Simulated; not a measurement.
Moment against volume in CrBr₂ (C2/m)

The reference geometry is a structure from the Materials Project; nothing is relaxed.

The runs share PBEsol, 10×10×5 k mesh, Fermi–Dirac smearing of 0.03 eV. PAW means the program on its default frozen-core files; LAPW is all-electron LAPW. Site moments are integrated in spheres about the atoms, whose radii differ between the methods.

The first input and its command:

```yaml
crystal:
  lattice:
    - [3.744669, -1.831055, 0.0]
    - [3.744669, 1.831055, 0.0]
    - [-0.726847, 0.0, 6.465946]
  atoms:
    - { symbol: Cr, position: [0.0, 0.0, 0.0], spin: 3.0 }
    - { symbol: Br, position: [0.645774, 0.645774, 0.233228] }
    - { symbol: Br, position: [0.354226, 0.354226, 0.766772] }
magnetization:
  spin_polarized: true
kpoints:
  mp_grid: { grid: [10, 10, 5] }
scf:
  occupations: { method: fermi_dirac, width: 0.03 }
hamiltonian:
  xc: pbesol
  pseudopotentials: { kind: paw }
output:
  forces: true
  stress: true
  eigenvalues: true
  populations: true
```

Command: `dft run input.yaml --threads 2 --pin off --max-ram 6144MiB --backend cpu --events-out ev --progress --plain --runs-dir out`

The input for «volume scaled by 0.72» by LAPW differs from it in these lines, output keys apart:

```diff
-    - [3.744669, -1.831055, 0.0]
-    - [3.744669, 1.831055, 0.0]
-    - [-0.726847, 0.0, 6.465946]
+    - [3.3562754862, -1.6411397136, 0.0]
+    - [3.3562754862, 1.6411397136, 0.0]
+    - [-0.6514591192, 0.0, 5.7953042191]
-  pseudopotentials: { kind: paw }
+  pseudopotentials: { kind: all_electron, lapw: { basis_error: 0.001 } }
```

The cell shown is scaled evenly to other volumes, and every spin-polarised run starts from the same moments.

The search for lower states is left at its default.

```tsv
V/V₀	Å³/atom	M PAW (μB/cell)	M LAPW (μB/cell)	largest site moment, PAW (μB)	P PAW (GPa)	P LAPW (GPa)	F − F(unpolarised), PAW (meV/atom)
0.72	21.28	3.96	3.97	3.11	20.7	20.7	-378
0.8	23.65	4.00	–	3.26	?	–	-524
0.85	25.12	4.00	4.00	3.33	5.4	5.3	-600
0.9	26.60	4.00	–	3.39	2.0	–	-665
0.95	28.08	4.00	4.00	3.45	-0.5	-0.5	-721
1	29.56	4.00	4.00	3.50	-2.4	-2.4	-771
1.05	31.03	4.00	–	3.55	-3.7	–	-814
1.1	32.51	4.00	–	3.60	-4.7	–	?
1.18	34.88	4.00	–	3.66	-5.8	–	?
```

Task: What belongs in the row "0.8", column "P PAW (GPa)"?

Result: 9.9.

Task: What belongs in the row "1.18", column "F − F(unpolarised), PAW (meV/atom)"?

Result: -905.

Task: What belongs in the row "1.1", column "F − F(unpolarised), PAW (meV/atom)"?

Result: -853.

The moments survive down to the smallest volume, V/V₀ = 0.72 at 21 GPa, where the largest is 3.11 μB.

Task: Fit a third-order Birch–Murnaghan equation to the PAW pressures of the magnetic runs between 0.85 and 1.11 V₀. What are the zero-pressure volume and bulk modulus?

Result: V = 27.74 Å³/atom (0.938 V₀), B = 43 GPa, B′ = 4.6, with a worst miss of 0.00 GPa. Cell shape and inner coordinates are held, so these aren't the relaxed crystal's values unless symmetry fixes them.

The PAW files were made with PBE; the program remakes their cores once for the run's functional and then keeps them frozen.  The magnetic state is the one that this cell and start allow. It needn't be the compound's measured order, which may need a larger cell or be absent.

Cost: 22 timed runs behind this (inputs of 3 atoms) took 3.4 to 98 s of wall time each (median 12 s), on 2 threads of AMD EPYC 7B13 (Zen 3). The hosts were shared, so the times are rough. The program was a development build.
